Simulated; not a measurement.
Crystal: BaP2Rh2.

```
Ba Rh P
1.0
    -1.97503    1.97503    6.39543
     1.97503   -1.97503    6.39543
     1.97503    1.97503   -6.39543
Ba Rh P
1 2 2
Cartesian
  0.0000 0.0000 0.0000
  1.9750 0.0000 3.1977
  0.0000 1.9750 3.1977
  0.0000 0.0000 4.4649
  0.0000 0.0000 8.3260
```

The cell is a database's computed one.

- Program: an electronic-structure code
- Task: relaxation of cell and atoms
- Functional: PBEsol
- Dispersion: D4
- Potentials or basis: built-in PAW
- Cutoff: 420 eV (not typed: the program's choice for these potentials)
- k mesh: 9 × 9 × 9
- Occupations: fermi-dirac, width 0.05 eV
- Spin: no spin polarisation

At the start: volume 19.96 Å³/atom.

Q: How do energy, volume and symmetry change on relaxing?

A: It ends after 6 steps and the volume is 18.71 Å³/atom (-6.2 %); space group I4/mmm (No. 139, to 0.05 Å).

Step by step:
```tsv
step	energy change (eV)	largest force (eV/Å)	volume (Å³)
1	0.0000	0.1075	99.79
2	-0.0796	0.3992	90.62
3	-0.1174	0.0051	93.98
4	-0.1181	0.0035	93.59
5	-0.1181	0.0004	93.55
6	-0.1166	0.0002	93.55
```

Final structure:
```
CELL_PARAMETERS angstrom
-1.94182 1.94182 6.20273
1.94182 -1.94182 6.20273
1.94182 1.94182 -6.20273
ATOMIC_POSITIONS crystal
Ba 0.00000 0.00000 0.00000
Rh 0.25000 0.75000 0.50000
Rh 0.75000 0.25000 0.50000
P 0.35372 0.35372 0.00000
P 0.64628 0.64628 0.00000
```

Caveat: the plane-wave basis is chosen anew once the cell has moved, so the energies of steps on either side of that aren't comparable; the PAW data sets come from PBE, with cores solved anew for the run's functional, which leaves a small shift of forces and pressure.

Time and hardware: the PBEsol+D4 cell relaxation behind this (5 atoms in its input) took 25 s on 2 threads of Intel Xeon Platinum 8488C (Sapphire Rapids), with a peak memory of 0.67 GiB. Command: `dft run input.yaml --threads 2 --pin off --max-ram 5632MiB --backend cpu --events-out ev --progress --plain --runs-dir out`. The host was shared with other jobs. The program was a development build.
